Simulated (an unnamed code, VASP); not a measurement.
# TiO2 (I4_1/amd): VASP beside the unnamed code, part 2 of 2

Aim: how closely do two programs agree when they are given the same cell, functional and k mesh? The cell is taken from a series of runs on this material, whose earlier steps may have relaxed, scaled, displaced or heated it; both programs get it as it stands.

VASP 6.6.1 and the unnamed code.

So far. Step 4 (Side by side): The forces differ by 10 meV/Å r.m.s., which is 19.9 % of the r.m.s. force of 0.052 eV/Å (both taken over all components). A gap on the mesh is an upper bound, since the band edges may lie between its points.

### 6. VASP: single point, r2SCAN

Level of this step: r2SCAN, no spin polarisation; plane waves and PAW (Ti_sv, O) (VASP).

The same cell, functional, mesh and smearing now go to VASP, with its own data sets.

File INCAR:

```
SYSTEM = TiO2
PREC = Accurate
ENCUT = 580
EDIFF = 1E-06
NELM = 120
ISMEAR = -1
SIGMA = 0.01
LREAL = .FALSE.
ALGO = Normal
METAGGA = R2SCAN
LASPH = .TRUE.
NBANDS = 60
LORBIT = 11
LWAVE = .FALSE.
LCHARG = .FALSE.
ISIF = 2
ISYM = 2
GGA_COMPAT = .FALSE.
EFERMI = MIDGAP
LMIXTAU = .TRUE.
KPAR = 2
```

File POSCAR:

```
TiO2
1.0
    3.7778607300      0.0000000000      0.0000000000
    0.0000000000      3.7778607300      0.0000000000
    0.0000000000      0.0000000000      9.5834772500
Ti O
4 8
Direct
    0.0000000000      0.0000000000      0.0000000000
    0.5000000000      0.5000000000      0.5000000000
    0.0000000000      0.5000000000      0.2500000000
    0.5000000000      0.0000000000      0.7500000000
    0.0000000000      0.5000000000      0.4565812295
    0.5000000000      0.0000000000      0.9565812295
    0.0000000000      0.0000000000      0.2065812295
    0.5000000000      0.5000000000      0.7065812295
    0.0000000000      0.5000000000      0.0434187705
    0.5000000000      0.0000000000      0.5434187705
    0.0000000000      0.0000000000      0.7934187705
    0.5000000000      0.5000000000      0.2934187705
```

File KPOINTS:

```
Points of the shifted mesh
32
Reciprocal
 0.1250000000  0.1250000000  0.2500000000 1
 0.1250000000  0.1250000000  0.7500000000 1
 0.1250000000  0.3750000000  0.2500000000 1
 0.1250000000  0.3750000000  0.7500000000 1
 0.1250000000  0.6250000000  0.2500000000 1
 0.1250000000  0.6250000000  0.7500000000 1
 0.1250000000  0.8750000000  0.2500000000 1
 0.1250000000  0.8750000000  0.7500000000 1
 0.3750000000  0.1250000000  0.2500000000 1
 0.3750000000  0.1250000000  0.7500000000 1
 0.3750000000  0.3750000000  0.2500000000 1
 0.3750000000  0.3750000000  0.7500000000 1
 0.3750000000  0.6250000000  0.2500000000 1
 0.3750000000  0.6250000000  0.7500000000 1
 0.3750000000  0.8750000000  0.2500000000 1
 0.3750000000  0.8750000000  0.7500000000 1
 0.6250000000  0.1250000000  0.2500000000 1
 0.6250000000  0.1250000000  0.7500000000 1
 0.6250000000  0.3750000000  0.2500000000 1
 0.6250000000  0.3750000000  0.7500000000 1
 0.6250000000  0.6250000000  0.2500000000 1
 0.6250000000  0.6250000000  0.7500000000 1
 0.6250000000  0.8750000000  0.2500000000 1
 0.6250000000  0.8750000000  0.7500000000 1
 0.8750000000  0.1250000000  0.2500000000 1
 0.8750000000  0.1250000000  0.7500000000 1
 0.8750000000  0.3750000000  0.2500000000 1
 0.8750000000  0.3750000000  0.7500000000 1
 0.8750000000  0.6250000000  0.2500000000 1
 0.8750000000  0.6250000000  0.7500000000 1
 0.8750000000  0.8750000000  0.2500000000 1
 0.8750000000  0.8750000000  0.7500000000 1
```

Potentials, in the order of the species: Ti_sv and O (PBE family, release 64).

Command:

```sh
mpirun -np 8 vasp_std
```

Numbers of over 12 decimals in the logs are rounded to 6 here.

The log of the run:

```text
[banner, memory and clock lines left out]
running    8 mpi-ranks, on    1 nodes
[...]
[... a notice as in an earlier step ...]

|                                                                             |
|               ----> ADVICE to this user running VASP <----                  |
|                                                                             |
|     You enforced a specific xc type in the INCAR file but a different       |
|     [... a line on the potential file left out ...]
|     I HOPE YOU KNOW WHAT YOU ARE DOING!                                     |
|                                                                             |

 LDA part: xc-table for (None), standard interpolation
 POSCAR, INCAR and KPOINTS ok, starting setup
[...]
entering main loop
       N       E                     dE             d eps       ncg     rms          rms(c)
DAV:   1     0.157819871200E+04    0.15782E+04   -0.51304E+04  3840   0.205E+03
DAV:   2     0.141143902408E+03   -0.14371E+04   -0.13688E+04  3896   0.625E+02
DAV:   3    -0.177614258596E+03   -0.31876E+03   -0.30788E+03  4868   0.257E+02
DAV:   4    -0.202496945926E+03   -0.24883E+02   -0.24813E+02  6024   0.771E+01
[...]
DAV:  20    -0.139738142228E+03   -0.11673E-04   -0.22232E-06  2612   0.107E-02    0.406E-03
DAV:  21    -0.139738154923E+03   -0.12695E-04   -0.51240E-06  3328   0.162E-02    0.198E-03
DAV:  22    -0.139738154651E+03    0.27142E-06   -0.40002E-07  1920   0.476E-03
   1 F= -.13973815E+03 E0= -.13973815E+03  d E =0.000000E+00
```

OUTCAR, selected parts (step 6):

```text
  Total        0.9615469      0.9615469      1.8461108      0.0000000      0.0000000      0.0000000
  in kB       11.2633106     11.2633106     21.6248620      0.0000000      0.0000000      0.0000000
  external PRESSURE =      14.7171611 kB  Pullay stress =       0.0000000 kB

 POSITION                                       TOTAL-FORCE (eV/Angst)
 -----------------------------------------------------------------------------------
      0.00000      0.00000      0.00000        -0.000000      0.000000      0.000000
      1.88893      1.88893      4.79174        -0.000000      0.000000      0.000000
      0.00000      1.88893      2.39587        -0.000000      0.000000      0.000000
      1.88893      0.00000      7.18761        -0.000000      0.000000      0.000000
      0.00000      1.88893      4.37564         0.000000     -0.000000      0.128473
      1.88893      0.00000      9.16737        -0.000000     -0.000000      0.128473
      0.00000      0.00000      1.97977         0.000000     -0.000000      0.128473
      1.88893      1.88893      6.77151         0.000000      0.000000      0.128473
      0.00000      1.88893      0.41610        -0.000000     -0.000000     -0.128473
      1.88893      0.00000      5.20784        -0.000000     -0.000000     -0.128473
      0.00000      0.00000      7.60371        -0.000000      0.000000     -0.128473
      1.88893      1.88893      2.81197        -0.000000      0.000000     -0.128473
 -----------------------------------------------------------------------------------
    total drift:                               -0.000000      0.000000      0.000000

  FREE ENERGIE OF THE ION-ELECTRON SYSTEM (eV)
  ---------------------------------------------------
  free  energy   TOTEN  =      -139.7381546514 eV

  energy  without entropy=     -139.7381546514  energy(sigma->0) =     -139.73815465

[... 3 further parts left out ...]
[key lines of the parts left out:]
E-fermi :   4.5216
```

The run ends at a pressure of 1.47 GPa, with forces up to 0.13 eV/Å.

### 7. Differences

What differs besides the data sets and the points named for the pairs above, as far as they apply: VASP keeps PBE cores, the unnamed code makes them for the functional; the cutoff is 500 eV in the unnamed code and 580 eV in VASP; in our runs with r2SCAN, forces from VASP's data set Ti_sv part from the unnamed code's all-electron ones, so neither program is the reference here. Total energies have different zeros and are not compared.

Both answers:

| quantity | unnamed code | VASP | difference |
| --- | --- | --- | --- |
| gap on the k mesh (eV) | 3.269 | 3.292 | -0.022 |

Forces on 8 of the 12 atoms, those with the largest forces and the largest differences (eV/Å; atoms numbered as in POSCAR):

| atom | unnamed code x, y, z | VASP x, y, z |
| --- | --- | --- |
| O5 | 0.000, 0.000, 0.103 | 0.000, 0.000, 0.128 |
| O6 | 0.000, 0.000, 0.103 | 0.000, 0.000, 0.128 |
| O7 | 0.000, 0.000, 0.103 | 0.000, 0.000, 0.128 |
| O8 | 0.000, 0.000, 0.103 | 0.000, 0.000, 0.128 |
| O9 | 0.000, 0.000, -0.103 | 0.000, 0.000, -0.128 |
| O10 | 0.000, 0.000, -0.103 | 0.000, 0.000, -0.128 |
| O11 | 0.000, 0.000, -0.103 | 0.000, 0.000, -0.128 |
| O12 | 0.000, 0.000, -0.103 | 0.000, 0.000, -0.128 |

The forces differ by 12 meV/Å r.m.s., which is 19.5 % of the r.m.s. force of 0.061 eV/Å (both taken over all components). A gap on the mesh is an upper bound, since the band edges may lie between its points.

### 8. Outcome

- r.m.s. force difference (single point, PBE): 10 meV/Å
- r.m.s. force difference (single point, r2SCAN): 12 meV/Å

**Reading.** The r.m.s. force difference is 12 meV/Å (single point, r2SCAN), at about the 12 meV/Å picked in this series as the mark of a large difference. 1 further pair of this series is not shown here. How closely two codes agree says nothing of how well the functional describes the real material.

[Lines on the potential files, build, host, timing and source positions are cut from VASP's logs without a mark.]

[Logs are printed without paths, hosts, clocks, repeated set-up lines and the standing remarks that a program may print on its own settings, such as how far it seeks lower states.]

[Hosts, paths, dates, database ids (printed as entryN), source tags and the programs' standing remarks are cut or masked in the printed files.]

[VASP runs that did not converge can be left out without a line of their own.]
